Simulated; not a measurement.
Input for the program (plane-wave DFT, PAW):

```yaml
crystal:
  lattice:
    - [3.39591059, 0.0, -0.03259]
    - [0.0, 3.3825161, 0.0]
    - [-0.03259, 0.0, 3.34966538]
  atoms:
    - { symbol: Mg, position: [0.4729479181, 0.5, 0.4855186805] }
    - { symbol: Au, position: [0.0270520819, 0.0, 0.0144813195] }
basis:
  ecutwfc: 420
kpoints:
  mp_grid: { grid: [12, 12, 12] }
hamiltonian:
  xc: pbe
scf:
  occupations: { method: gaussian, width: 0.1 }
output:
  forces: true
  stress: true
  eigenvalues: true
```

Run as
```bash
dft run input.yaml --threads 1 --pin off --max-ram 1331MiB --backend cpu --events-out ev --progress --plain --runs-dir out
```

Theory: DFT PBE, scalar-relativistic, plane waves, PAW.

From the run's log, abridged:

```
Pseudopotentials: kind: paw
Pseudopotential: Mg, paw, valence charge 10, recommended cutoff 420 eV (normal)
Pseudopotential: Au, paw, valence charge 19, recommended cutoff 420 eV (normal)
Functional definition: PBE
Crystal: 2 atoms, lattice volume = 38.473 Å³
Basis set: ecut = 420 eV, 745 PW (Γ), exchange–correlation on 48×48×48 points (8 copies of the dense FFT grid, shifted against one another)
Bands: 19, of which v1, the nominal top of the filled ones, is band 15 counted from 1 (14 counted from 0)
Symmetry: 2 space group operations
Space group: Pm (ITA 6), of the structure as read, at distance tolerance 3.4e-5 Å
k-points: 518 of 1728 (time reversal used)
Initial density: superposition of atomic densities (neutral atoms: chi_scale 0, normalization atom), corrected by the library's trained network
Initial wavefunctions: pseudopotential atomic-orbital guess
Functional: x = pbe(κ = 0.804, μ = 0.21951497), c = pbe(β = 0.06672455)
SCF iter   1: F=—  HF=-15074.267099 eV  |F-HF|=—  |Δ(HF+E_count)|=         —  Δρ=1.02e-3  dr2=4.85e-4  ethr=1.77e-3  ⟨swp⟩=5.0  Hψ=41685  notcnv=0
SCF iter   2: F=—  HF=-15074.268082 eV  |F-HF|=—  |Δ(HF+E_count)|=   9.83e-4  Δρ=6.07e-4  dr2=1.79e-4  ethr=1.67e-6  ⟨swp⟩=3.3  Hψ=24392  notcnv=0
SCF iter   3: F=—  HF=-15074.268071 eV  |F-HF|=—  |Δ(HF+E_count)|=   1.06e-5  Δρ=1.41e-4  dr2=5.67e-6  ethr=6.19e-7  ⟨swp⟩=2.1  Hψ=12611  notcnv=0
SCF iter   4: F=—  HF=-15074.268067 eV  |F-HF|=—  |Δ(HF+E_count)|=   4.65e-6  Δρ=4.61e-5  dr2=8.38e-7  ethr=1.95e-8  ⟨swp⟩=2.0  Hψ=16635  notcnv=0
SCF iter   5: F=—  HF=-15074.268067 eV  |F-HF|=—  |Δ(HF+E_count)|=   1.76e-7  Δρ=2.83e-5  dr2=3.84e-7  ethr=2.89e-9  ⟨swp⟩=2.0  Hψ=16160  notcnv=0
SCF iter   6: F=-15074.268067 eV  HF=-15074.268067 eV  |F-HF|=3.66e-8  |Δ(HF+E_count)|=   6.84e-8  Δρ=1.01e-5  dr2=4.84e-8  ethr=3.45e-10  ⟨swp⟩=4.0  Hψ=35824  notcnv=0
SCF 1 converged in 6 iterations: F = -15074.268067 eV  dr2 = 4.84e-8
SCF converged after 6 iterations
Free energy (F): -15074.268067 eV
Harris-Foulkes:  -15074.268067 eV  (|F-HF|=3.66e-8)
Internal energy: -15074.265532 eV  (E = F + TS)
E sigma→0 (E₀):  -15074.266799 eV
Entropy (-TS):   -0.002534 eV (-1.267 meV/atom)
Fermi energy:    12.501823 eV
--- Per-component energies (eV) ---
  E_band       = -654.911433
  E_kinetic    = 680.122849
  E_local      = -3666.200021  (includes V_loc(G=0)·N_el)
  E_nonlocal   = 167.335253
  E_hartree    = 1433.122751
  E_xc         = -257.410754
  E_vxc        = -313.116073  (∫ρ·V_xc dr)
  E_paw        = -9998.480730  (= ΣΔE_a)
  E_vpaw       = -389.311811  (= ΣTr[D̂ρ^β])
  E_aug_tail   = 0.001413  (compensation charges beyond the density's cutoff)
  E_ewald      = -3432.756294
  E_smearing   = -0.002534  (= −TS)
--- Forces (eV/Å), atoms counted from 1 ---
  atom   1  Mg     0.41306006     0.00000000     0.26089198
  atom   2  Au    -0.41324661     0.00000000    -0.26100115
--- Stress (GPa, compression-positive) ---
       -3.747661       0.000000       1.478398
        0.000000      -3.086012       0.000000
        1.478399       0.000000      -3.205970
  P = ⅓ Tr σ = -3.3465 GPa (-33.465 kbar)
--- Band table (eV; the first three rows and the last of 518) ---
  k-point 0: bands = ["-93.2738", "-63.3994", "-44.6954", "-44.6926", "-44.6789", "-30.1506", "-30.1489", "-30.1481", "4.1370", "7.2476", "7.2747", "8.6682", "8.7262", "8.7421", "17.5251", "17.6208", "17.8842", "20.9371", "21.0441"]
  k-point 1: bands = ["-93.2738", "-63.3994", "-44.6960", "-44.6926", "-44.6794", "-30.1506", "-30.1496", "-30.1481", "4.2419", "7.2802", "7.3052", "8.6471", "8.6803", "8.7222", "16.8916", "17.7051", "17.7627", "20.9064", "21.1166"]
  k-point 2: bands = ["-93.2737", "-63.3993", "-44.6978", "-44.6923", "-44.6805", "-30.1515", "-30.1504", "-30.1480", "4.5477", "7.3276", "7.4384", "8.5426", "8.5593", "8.7189", "15.2390", "18.1011", "18.1684", "20.7548", "21.2686"]
  k-point 517: bands = ["-93.2730", "-63.3982", "-44.7088", "-44.7054", "-44.6924", "-30.1575", "-30.1573", "-30.1554", "7.1302", "7.1632", "7.1733", "9.3415", "9.3823", "14.3402", "14.5120", "14.5617", "14.8979", "16.6722", "17.9210"]
```

The calculation finished and met its thresholds.

Spin–orbit coupling is left out, which can shift energies with elements as heavy as these.

Time and hardware: the PBE single point behind this (2 atoms in its input) took 32 s of wall time on one thread (processor not recorded). The program was a development build.
